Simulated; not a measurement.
**RbO (Cmcm) on spinors, without spin–orbit coupling**

```
Rb O
1.0
     1.96918   -5.26756    0.00000
     1.96918    5.26756    0.00000
     0.00000    0.00000    4.25650
Rb O
2 2
Cartesian
  1.9692 -1.3279 1.0641
  1.9692 1.3279 3.1924
  1.9692 -4.4099 1.0641
  1.9692 4.4099 3.1924
```

The geometry is a structure from the Materials Project, held fixed and not relaxed.

Functional, mesh and filling: PBE, 7×7×6 k mesh, Fermi–Dirac smearing of 0.08 eV. PAW means the program on its default frozen-core files. Site moments are integrated in spheres about the atoms. Start moments (μB): O3 1, O4 1.

The runs use spinors without spin–orbit coupling. In the held states a penalty keeps the direction of every atom that starts with a moment, the untilted ones along z, with sizes free, and the energy is taken at the target. Energies count from the run that starts parallel.

```csv
state,ΔF PAW (meV/atom),"largest moment, PAW (μB)","size of M, PAW (μB/cell)",directions kept
parallel moments on spinors,0.0,0.97,2.00,yes
O4 tilted by 20° from z and held,+4.5,0.97,1.97,yes
O4 tilted by 50° from z and held,+26.8,0.96,1.80,yes
O4 tilted by 90° from z and held,+62.9,0.82,1.21,yes
O4 tilted by 130° from z and held,+77.7,0.70,0.61,yes
O4 tilted by 160° from z and held,+81.7,0.67,0.24,yes
start O3↑ O4↓ on spinors,+82.4,0.66,0.00,yes
```

Question: Fit ΔF(θ) = A(1 − cos θ) + B sin²θ to the PAW points, the reversed state at 180° included. How well does a Heisenberg model do?

Answer: A = +40.8 and B = +21.0 meV/atom, with a worst miss of 1.7 meV/atom. B isn't small beside A, so the turn needs more than bilinear exchange between fixed moments (biquadratic terms or changing moment sizes).

For the state «O4 tilted by 160° from z and held», by PAW: Site moments (μB): Rb1 (0.00, 0.00, -0.01); Rb2 (0.00, 0.00, 0.01); O3 (0.00, 0.00, 0.67); O4 (0.23, 0.00, -0.63). Cell moment 0.24 μB.

The runs typed with the search for lower states off end where their start leads. These are results for the start and cell typed. The real compound can order otherwise, in a larger cell, or not at all, since semilocal functionals at zero temperature often overstate magnetism.

Run times: 7 timed runs behind this (inputs of 4 atoms) took 25 to 60 s of wall time each (median 44 s), on 2 threads of Arm Neoverse V2. Launch command: `dft run input.yaml --threads 2 --pin off --max-ram 6144MiB --backend cpu --events-out ev --progress --plain --runs-dir out`. The hosts were shared, and the program was a development build.
